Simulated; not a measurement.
## Sn2Pt: the effect of functional

Crystal: Sn2Pt.

```
Pt Sn
1.0
     0.00000    3.25477    3.25477
     3.25477    0.00000    3.25477
     3.25477    3.25477    0.00000
Pt Sn
1 2
Direct
  0.00000 0.00000 0.00000
  0.75000 0.75000 0.75000
  0.25000 0.25000 0.25000
```

The cell isn't the ideal one: volume scaled by 1.04.

Alike in all runs:

```yaml
Program: an electronic-structure code
Task: single point
Potentials_or_basis: built-in PAW
k_mesh: 7 × 7 × 7
Occupations: fermi-dirac, width 0.05 eV
Spin: no spin polarisation
```

```tsv
functional	cutoff	pressure (GPa)
LDA	420 eV (not typed: the program's choice for these potentials)	?
PBEsol	420 eV (not typed: the program's choice for these potentials)	-2.5
r2SCAN	500 eV (not typed: the program's choice for these potentials)	-1.2
```

Task: What does the run with functional LDA give?

Result: Pressure -4.9 GPa.

Caveats: the PAW data sets come from PBE, with cores solved anew for the run's functional, which leaves a small shift of forces and pressure.

Runs at the PBE level aren't shown here.

Wall times with 3 atoms in the input: LDA single point, 1.1 s; PBEsol single point, 1.2 s; r2SCAN single point, 2.9 s. They ran on 2 threads of Arm Neoverse V2. The times give a sense of scale, and aren't a controlled comparison. The hosts were shared, and the program was a development build.
